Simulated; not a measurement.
# YPO4: the cell at several levels of theory

The task here is to estimate one member of a computed series from the others.

Program: an electronic-structure code. PAW datasets, plane waves, zero pressure. Spin-unpolarised throughout; all numbers are computed.

**The cell**

It is tetragonal, I4_1/amd (No. 141); conventional cell a = 6.895 Å, c = 6.028 Å, 11.94 Å³ an atom. Y has 8 O at 2.31–2.38 Å; P has 4 O at 1.54 Å; O has 1 P at 1.54 Å.

As a file:

```
CELL_PARAMETERS angstrom
-3.44735 3.44735 3.01380
3.44735 -3.44735 3.01380
3.44735 3.44735 -3.01380
ATOMIC_POSITIONS crystal
Y 0.75000 0.25000 0.50000
Y 0.00000 0.00000 0.00000
P 0.50000 0.50000 0.00000
P 0.25000 0.75000 0.50000
O 0.16610 0.34080 0.82530
O 0.09080 0.76550 0.67470
O 0.51550 0.34080 0.17470
O 0.09080 0.41610 0.32530
O 0.58390 0.90920 0.67470
O 0.65920 0.83390 0.17470
O 0.23450 0.90920 0.32530
O 0.65920 0.48450 0.82530
```

Set-up of the first run:

Contents of input.yaml:

```yaml
crystal:
  lattice:
    - [-3.44735, 3.44735, 3.0138]
    - [3.44735, -3.44735, 3.0138]
    - [3.44735, 3.44735, -3.0138]
  atoms:
    - { symbol: "Y", position: [0.75, 0.25, 0.5] }
    - { symbol: "Y", position: [0.0, 0.0, 0.0] }
    - { symbol: P, position: [0.5, 0.5, 0.0] }
    - { symbol: P, position: [0.25, 0.75, 0.5] }
    - { symbol: O, position: [0.1661, 0.3408, 0.8253] }
    - { symbol: O, position: [0.0908, 0.7655, 0.6747] }
    - { symbol: O, position: [0.5155, 0.3408, 0.1747] }
    - { symbol: O, position: [0.0908, 0.4161, 0.3253] }
    - { symbol: O, position: [0.5839, 0.9092, 0.6747] }
    - { symbol: O, position: [0.6592, 0.8339, 0.1747] }
    - { symbol: O, position: [0.2345, 0.9092, 0.3253] }
    - { symbol: O, position: [0.6592, 0.4845, 0.8253] }
kpoints:
  mp_grid: { grid: [6, 6, 6] }
hamiltonian:
  xc: pbe
scf:
  occupations: { method: fermi_dirac, width: 0.02 }
relax:
  f_tol: 0.005
  cell: {}
```

On the command line:

```
dft run input.yaml --threads 8 --pin off --max-ram 20275MiB --backend cpu --events-out ev --progress --plain --runs-dir out
```

Among the steps run: Relaxing with PBE; Relaxation with r2SCAN; Relaxation with PBEsol; Relaxation with LDA.

One of the session's tables, all rows but one given; the rest of the session is left out.

```
 level  a (Å)  c (Å)  volume (Å³/atom)
   PBE  6.976  6.054            12.275
r2SCAN      ?      ?                 ?
PBEsol  6.891  6.001            11.875
   LDA  6.812  5.961            11.526
```

**Question.** Estimate the row for r2SCAN.

As computed: a (Å): 6.903; c (Å): 6.026; volume (Å³/atom): 11.965. In the column «a (Å)» it lies between PBEsol (6.891) and PBE (6.976).

Limits of these values: The calculation is for a static lattice, without the thermal expansion and zero-point motion that a deposited cell holds.

Wall-clock times with 12 atoms in the input: PBEsol relaxation, 28 s; PBE relaxation, 29 s; LDA relaxation, 34 s; r2SCAN relaxation, 48 s. They ran on 8 threads of AMD EPYC (Zen 3). The times give a sense of scale, and aren't a controlled comparison. The hosts were shared, so the times are rough. The program was a development build.
